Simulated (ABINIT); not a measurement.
# MoP (P-6m2) in ABINIT: a series of runs, part 2 of 2

ABINIT 10.8.3 (patched build). The steps go on from the part before.

## (5) Band structure, LDA

The input, run.abi:

```
ndtset 2

pp_dirpath "./"
pseudos "Mo.upf, P.upf"

acell 3.223 3.223 3.191 Angstrom
rprim
     1.0000000000     0.0000000000     0.0000000000
    -0.5000000000     0.8660254038     0.0000000000
     0.0000000000     0.0000000000     1.0000000000
ntypat 2
znucl 42 15
natom 2
typat 1 2
xred
     0.0000000000     0.0000000000     0.0000000000
     0.3333333333     0.6666666667     0.5000000000

ecut 40.0

ixc 7

occopt 3
tsmear 0.05 eV

nstep 100

iomode 3
prtwf 0
prteig 0
prtebands 0
prtden1 1

kptopt1 1
ngkpt1 10 10 8
nshiftk1 1
shiftk1 0.0 0.0 0.0
nband1 14
tolvrs1 1.0e-10

iscf2 -2
getden2 1
nband2 18
nbdbuf2 2
tolwfr2 1.0e-12
kptopt2 -7
ndivsm2 5
prteig2 1
kptbounds2
     0.0000000000     0.0000000000     0.0000000000
     0.5000000000     0.0000000000     0.0000000000
     0.3333333333     0.3333333333     0.0000000000
     0.0000000000     0.0000000000     0.0000000000
     0.0000000000     0.0000000000     0.5000000000
     0.5000000000     0.0000000000     0.5000000000
     0.3333333333     0.3333333333     0.5000000000
     0.0000000000     0.0000000000     0.5000000000
```

Potentials or basis: PseudoDojo NC SR LDA v0.4 stringent.

On the command line:

```console
$ abinit run.abi > log 2>&1
```

run.abo:

```text
.Version 10.8.3 of ABINIT
 DATASET    1 : space group P-6 m 2 (#187); Bravais hP (primitive hexag.)
================================================================================
 Values of the parameters that define the memory need for DATASET  1.
     intxc =       0    ionmov =       0      iscf =       7    lmnmax =       6
     lnmax =       6     mgfft =      36  mpssoang =       3    mqgrid =    3001
     natom =       2  nloc_mem =       1    nspden =       1   nspinor =       1
    nsppol =       1      nsym =      12    n1xccc =    2501    ntypat =       2
    occopt =       3   xclevel =       1
       mpw =        2360          nfft =       46656          nkpt =          70
================================================================================
================================================================================

 DATASET    2 : space group P-6 m 2 (#187); Bravais hP (primitive hexag.)
================================================================================
 Values of the parameters that define the memory need for DATASET  2.
     intxc =       0    ionmov =       0      iscf =      -2    lmnmax =       6
     lnmax =       6     mgfft =      36  mpssoang =       3    mqgrid =    3001
     natom =       2  nloc_mem =       1    nspden =       1   nspinor =       1
    nsppol =       1      nsym =      12    n1xccc =    2501    ntypat =       2
    occopt =       3   xclevel =       1
       mpw =        2367          nfft =       46656          nkpt =          57
================================================================================
[... 916 lines left out ...]
   0.96537    1.01601
 kpt#  55, nband= 18, wtk=  1.00000, kpt=  0.0667  0.0667  0.5000 (reduced coord)
  -1.73173   -0.79556   -0.77728   -0.77615    0.09241    0.23365    0.39850    0.40318
   0.44032    0.45988    0.56293    0.60805    0.63946    0.82985    0.84887    0.94965
   1.01654    1.03230
 kpt#  56, nband= 18, wtk=  1.00000, kpt=  0.0333  0.0333  0.5000 (reduced coord)
  -1.73183   -0.79582   -0.77617   -0.77587    0.09150    0.22622    0.40846    0.40920
   0.44689    0.45207    0.56001    0.61580    0.62484    0.80958    0.83519    0.97660
   1.02816    1.04964
 kpt#  57, nband= 18, wtk=  1.00000, kpt=  0.0000  0.0000  0.5000 (reduced coord)
  -1.73187   -0.79591   -0.77577   -0.77577    0.09120    0.22364    0.41168    0.41168
   0.44947    0.44947    0.55890    0.61956    0.61956    0.80110    0.82985    0.99500
   1.02738    1.02738

== END DATASET(S) ==============================================================
================================================================================

 -outvars: echo values of variables after computation  --------
            acell      6.0905873038E+00  6.0905873038E+00  6.0301160678E+00 Bohr
           etotal1    -7.7382036606E+01
            fcart1    -0.0000000000E+00 -0.0000000000E+00 -0.0000000000E+00
                      -0.0000000000E+00 -0.0000000000E+00 -0.0000000000E+00
            rprim      1.0000000000E+00  0.0000000000E+00  0.0000000000E+00
                      -5.0000000000E-01  8.6602540380E-01  0.0000000000E+00
                       0.0000000000E+00  0.0000000000E+00  1.0000000000E+00
           strten1     2.2413896539E-04  2.2413896497E-04  3.0219541176E-04
                       0.0000000000E+00  0.0000000000E+00  0.0000000000E+00
           xangst      0.0000000000E+00  0.0000000000E+00  0.0000000000E+00
                      -5.9637480139E-17  1.8607999176E+00  1.5955000000E+00
             xred      0.0000000000E+00  0.0000000000E+00  0.0000000000E+00
                       3.3333333333E-01  6.6666666667E-01  5.0000000000E-01
 Calculation completed.
```

What came out:

```
Free energy                                           : -2105.6725 eV
Pressure                                              : -7.4 GPa
Band gap on the k mesh                                : none (metal or under the smearing width)
Valence electrons inside the program's atomic spheres : Mo 10.60; P 2.92
```

Stress tensor (GPa, compression positive):
```
-6.59  0.00  0.00
 0.00 -6.59  0.00
 0.00  0.00 -8.89
```

Levels at the corners of the path, in eV from the Fermi level:
```
point  band 6  band 7  band 8  band 9  band 10  band 11  band 12  band 13  band 14  band 15
    Γ   -4.19   -3.29   -3.29   -0.68     0.29     0.29     4.13     4.13     5.54     8.95
    M   -7.22   -3.92   -3.73   -1.24    -0.41     1.73     2.35     4.65     6.14     8.35
    K   -6.55   -5.21   -3.73   -1.50    -0.06     0.66     0.81     6.83     8.85    10.83
    Γ   -4.19   -3.29   -3.29   -0.68     0.29     0.29     4.13     4.13     5.54     8.95
    A   -7.82   -2.70   -2.70   -1.67    -1.67     1.31     2.96     2.96     7.90     8.68
    L   -6.10   -5.24   -4.40   -1.02     1.44     1.82     3.56     5.02     6.24     6.68
    H   -6.85   -5.66   -3.20   -1.31     1.52     3.30     4.22     4.22     5.00     5.55
    A   -7.82   -2.70   -2.70   -1.67    -1.67     1.31     2.96     2.96     7.90     8.68
```

## (6) Overview

```tsv
task	level	potentials or basis	cutoff (eV)	fine-grid cutoff	gap on the mesh (eV)	pressure (GPa)	V0 of scaled cells (Å³/atom)	B0 (GPa)
equation of state	PBE	JTH PAW PBE v2.0	408	816.342 eV	-	-	14.56	224
band structure	AM05	JTH PAW PBE v2.0	544	1088.46 eV	none	-4.9	-	-
equation of state	PBEsol	JTH PAW PBE v2.0	408	816.342 eV	-	-	14.19	241
band structure	LDA	PseudoDojo NC SR LDA v0.4 stringent	1088	-	none	-7.4	-	-
```

Alike in all rows: no spin polarisation; cell as given; k mesh 10 × 10 × 8; smearing fermi-dirac 0.05 eV.

Caveats: pressures at fixed basis lie under the slope of the energies (some runs); the cell was scaled at fixed shape and fractional positions, which overstates the stiffness of a crystal with free parameters, most of all of layers and chains (some runs); the PAW data sets were made with another functional, which shifts forces and pressure a little (some runs).

Absolute energies hang on the potentials; compare differences alone.
